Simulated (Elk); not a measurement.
Crystal: BaZrO3.

```
Ba Zr O
1.0
     4.19134    0.00000    0.00000
     0.00000    4.19134    0.00000
     0.00000    0.00000    4.19134
Ba Zr O
1 1 3
Direct
  0.00000 0.00000 0.00000
  0.50000 0.50000 0.50000
  0.50000 0.50000 0.00000
  0.50000 0.00000 0.50000
  0.00000 0.50000 0.50000
```

Base run:

- Program: Elk 11.2.3 (patched build)
- Functional: LDA
- Potentials or basis: APW+lo
- rgkmax: 8
- k mesh: 6 × 6 × 6
- Occupations: fermi-dirac, width 0.05 eV
- Spin: no spin polarisation

Its results: band gap on the k mesh 3.12 eV, indirect (least direct gap 3.32 eV).

The run is repeated on the same cell with these changes: functional from LDA to TB-mBJ. What comes out?

Band gap on the k mesh 4.12 eV, indirect (least direct gap 4.47 eV).

Caveats: spin-orbit coupling is left out, which moves the levels of the heavy elements; some core charge leaks from the spheres; this is a model potential without an energy functional, so only levels have meaning (some runs).

Wall-clock times with 5 atoms in the input: LDA band structure, 65 s; TB-mBJ band structure, 5.7 min. They ran on 8 threads of Intel Xeon at 2.5 GHz (Skylake/Cascade Lake). Launch command: `OMP_NUM_THREADS=8 elk`. This isn't a like-for-like benchmark. The hosts were shared with other jobs, which can slow a run.
